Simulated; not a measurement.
BaSrO2, space group R-3m, a calculation of the dielectric tensor and Born charges

Computed with an electronic-structure code through its Python package.

At the Python prompt:
```pycon
>>> import dft as az
>>> import numpy as np
>>> system = (
...     az.Lattice.from_parameters(3.821163, 3.821163, 18.770964, alpha=90, beta=90, gamma=120)
...     .space_group(166)
...     .atom("Ba", (0.0, 0.0, 0.0))
...     .atom("Sr", (2 / 3, 1 / 3, 5 / 6))
...     .atom("O", (0.0, 0.0, 0.755501))
...     .primitive()
... )
>>> # an insulator: whole occupations
>>> calculation = (
...     system.calculation()
...     .functional("lda")
...     .kpoints(6, 6, 6, center="gamma")
...     .occupations("fixed")
...     .dielectric()
... )
>>> res = calculation.run()
DeckWarning: basis.ecutwfc = 420 eV, auto-derived from the records' recommended cutoffs: set by Ba (normal level)
>>> response = res.dielectric
>>> eps = np.asarray(response.eps_inf)
>>> print("eps_inf")
eps_inf
>>> np.round(eps, 3) + 0.0
array([[4.081, 0.   , 0.   ],
       [0.   , 4.081, 0.   ],
       [0.   , 0.   , 4.071]])
>>> for index, (site, z) in enumerate(zip(res.lattice.sites, response.zstar_e)):
...     print("Born charge tensor of", site.symbol, index)
...     print(np.round(z, 3) + 0.0)
...
Born charge tensor of Ba 0
[[2.691 0.    0.   ]
 [0.    2.691 0.   ]
 [0.    0.    2.677]]
Born charge tensor of Sr 1
[[2.448 0.    0.   ]
 [0.    2.448 0.   ]
 [0.    0.    2.502]]
Born charge tensor of O 2
[[-2.569  0.     0.   ]
 [ 0.    -2.569  0.   ]
 [ 0.     0.    -2.59 ]]
Born charge tensor of O 3
[[-2.569  0.     0.   ]
 [ 0.    -2.569  0.   ]
 [ 0.     0.    -2.59 ]]
>>> print(f"charge neutrality missed by {response.zstar_sum_residual_pre_e:.4f} e before the sum rule")
charge neutrality missed by 0.0018 e before the sum rule
```

Reading the output:
- With fixed filling the reported Fermi level is the top filled level among the k-points of the SCF.
- Averages over directions belong to no single polarisation, least of all in layered crystals.
- This cell is a computed structure, which may not be the phase found in nature.
- Warnings are shown shortened and without file and line.
- This is the electronic (clamped-ion) response; a semilocal gap that is too small tends to raise it. 
- Wall time of the script: 98 s on 1 thread of Arm Neoverse V2, on a shared host, peak memory 0.83 GiB.
